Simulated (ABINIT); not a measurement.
Runs of ABINIT 10.8.3 (patched build) on CuO (Tenorite). It takes space group Cc (No. 9, monoclinic). Conventional cell: a = 4.689 Å, b = 3.427 Å, c = 5.132 Å, α = 90.00°, β = 99.65°, γ = 90.00°. Cu (site symmetry 1) has 4 O at 1.91 to 2.02 Å as nearest neighbours. O (site symmetry 1) is surrounded by 4 Cu at 1.91 to 2.02 Å. 

| task | level | potentials or basis | k mesh | cutoff (eV) | bands in the sums | broadening (eV) | scissor shift (eV) | tensor components | fine-grid cutoff | gap on the mesh (eV) | pressure (GPa) | largest force (eV/Å) |
| --- | --- | --- | --- | --- | --- | --- | --- | --- | --- | --- | --- | --- |
| single point | PBEsol | PseudoDojo NC SR PBEsol v0.4.1 standard | 8 × 8 × 4 | 1143 | - | - | - | - | - | none | -4.0 | 0.77 |
| single point | LDA | PseudoDojo NC SR LDA v0.4.1 standard | 8 × 8 × 4 | 1252 | - | - | - | - | - | none | -9.7 | 0.81 |
| optical spectrum | LDA | PseudoDojo NC SR LDA v0.4.1 standard | 12 × 12 × 6 | 1252 | 31 | 0.05 | 0 | 11 × 22 × 33 | - | none | -9.7 | 0.80 |
| single point | LDA | JTH PAW LDA v2.0 | 8 × 8 × 4 | 707 | - | - | - | - | 1306.15 eV | none | (a) | 0.80 |
| single point | PBEsol | PseudoDojo NC SR PBEsol v0.4.1 standard | 8 × 8 × 4 | 1252 | - | - | - | - | - | none | -2.9 | 0.77 |

Alike in all rows: no spin polarisation; cell as given; smearing fermi-dirac 0.05 eV.

Question: Estimate the missing entries.

Answer: (a) -9.5.

Caveats: the run has no spin polarisation; semilocal functionals often make such compounds metallic where correlation or magnetic order opens a gap, which also shifts bond lengths; the intraband (Drude) term is left out (some runs); spectra need much finer meshes, so this one isn't converged (some runs).

A k mesh can miss the band edges.

A gap of «none» marks a metal or a gap under the smearing width.

Not every run made on this cell is shown here.

Timing: 5 timed runs behind this (inputs of 4 atoms) needed 68 s to 8.5 min of wall time each (median 1.7 min), on 1 to 4 threads or MPI ranks of various AMD EPYC, Arm Neoverse and Intel Xeon processors. Among them: PBEsol single point (2 runs), 68 to 92 s each on 4 MPI ranks; LDA single point (2 runs), 1.7 to 6.6 min each on one thread. This isn't a like-for-like benchmark. The hosts were shared, so the times are rough.
